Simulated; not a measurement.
# FeNi (P4/mmm): couplings from the magnetic force theorem

```xyz
2
Lattice="2.5330 0.0000 0.0000 0.0000 2.5330 0.0000 0.0000 0.0000 3.5820" Properties=species:S:1:pos:R:3 pbc="T T T"
Fe    0.0000    0.0000    0.0000
Ni    1.2665    1.2665    1.7910
```

The geometry is a structure as deposited in COD, held fixed and not relaxed.

Functional, mesh and filling: PBE, 12×12×12 k mesh, Fermi–Dirac smearing of 0.08 eV. AE-PAW is all-electron PAW on datasets made for the crystal. Site moments are integrated in spheres about the atoms. Start moments (μB): Fe1 2.7, Ni2 0.7.

Site moments (μB): Fe1 2.70, Ni2 0.71. Cell moment 3.32 μB.

Couplings come from the force theorem (directions of the magnetic atoms constrained, all else relaxed) on a 12×12×12 mesh, with E = −Σ J e_i·e_j over ordered pairs of unit vectors, so positive J favours parallel moments.

```csv
pair,count,J AE-PAW (meV),"J, frozen-core files (meV)"
Fe1–Ni at 2.53 Å,8,+13.17,+13.11
Ni2–Fe at 2.53 Å,8,+13.17,+13.11
Fe1–Fe at 2.53 Å,4,+13.49,+13.00
Ni2–Ni at 2.53 Å,4,+3.35,+3.33
"Fe1–Fe at 3.58 Å, set 1",2,+2.16,+2.04
"Ni2–Ni at 3.58 Å, set 1",2,+0.89,+0.87
"Fe1–Fe at 3.58 Å, set 2",4,+9.41,+9.28
"Ni2–Ni at 3.58 Å, set 2",4,-0.90,-0.91
```

Pairs at one distance with different couplings are listed as sets.

Q: What ordering temperature follows for classical moments?

A: 1260 K in mean field, and 942 K by Tyablikov's decoupling, from all shells, not only those listed. Mean field overestimates it as a rule, and the couplings show only that this order is stable against small turns, not that no other order lies lower.

Q: What spin-wave stiffness do they give?

A: D = 430, 430 and 444 meV Å² along x, y and z; on one mesh this is a rough figure.

The couplings come from one mesh, and their convergence in k wasn't tested.

The runs typed with the search for lower states off end where their start leads. The program couldn't verify every level among the many empty bands that the force theorem sums over. None of this fixes the real material's magnetic order: only patterns that fit the cell were computed, without spin fluctuations and on one mesh and smearing, with a functional that can overstate moments.

Run times: of two timed runs behind this (inputs of 2 atoms), the shorter needed 5.9 min of wall time and the longer 10 min, on 2 threads of Arm Neoverse V1. Launch command: `dft run input.yaml --threads 2 --pin off --max-ram 5120MiB --backend cpu --events-out ev --progress --plain --runs-dir out`. The hosts were shared, so the times are rough. The program was a development build.
